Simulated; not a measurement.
Starting structure, N put at a hollow Al-Co-Al site (AlCo, Pm-3m (No. 221), (1 1 0) face):

```xyz
9
Lattice="2.8226 0.0000 0.0000 0.0000 3.9917 0.0000 0.0000 0.0000 24.9876" Properties=species:S:1:pos:R:3 pbc="T T T"
Al    0.0000    1.9959    8.5000
Co    1.4113    0.0000    8.5000
Al    0.0000    0.0000   10.4959
Co    1.4113    1.9959   10.4959
Al    0.0000    1.9959   12.4904
Co    1.4113    0.0000   12.4734
Al    0.0000    0.0000   14.5852
Co    1.4113    1.9959   14.3997
N     1.4113    0.6653   15.8652
```

These are results of DFT PBEsol, scalar-relativistic, plane waves, PAW, not measurements. Cutoff 420 eV; k points 10×7×1 on the computed 9-atom cell (Γ-centred); Gaussian smearing, width 0.10 eV; no spin polarisation. A dipole correction removes the field between periodic images along c.

Atoms 1, 2, 3, 4 (counted from 1) are held. The cell is fixed. Force threshold 0.03 eV/Å.

```csv
step,E − E_final (eV),largest force (eV/Å)
1,0.812,3.399
2,0.435,2.641
3,0.155,1.912
4,0.014,0.399
5,0.002,0.174
6,0.000,0.041
7,0.000,0.004
```

Question: What is the final structure?

Answer:
```xyz
9
Lattice="2.8226 0.0000 0.0000 0.0000 3.9917 0.0000 0.0000 0.0000 24.9876" Properties=species:S:1:pos:R:3 pbc="T T T"
Al    0.0000    1.9959    8.5000
Co    1.4113    0.0000    8.5000
Al    0.0000    0.0000   10.4959
Co    1.4113    1.9959   10.4959
Al    0.0000    1.9913   12.4422
Co    1.4113   -0.0217   12.5212
Al    0.0000   -0.2694   14.8138
Co    1.4113    1.8161   14.3433
N     1.4113    0.6536   15.5920
```

The end is the local minimum or symmetric point that this start leads to. The slab is only 6.0 Å thick, so the energy isn't converged with thickness.

Spin polarisation was left out, and a magnetic state may lie lower.

Cost: 1 run of about 13 core-minutes, on Intel Xeon Processor @ 2.50GHz (Skylake/Cascade Lake) (shared hosts).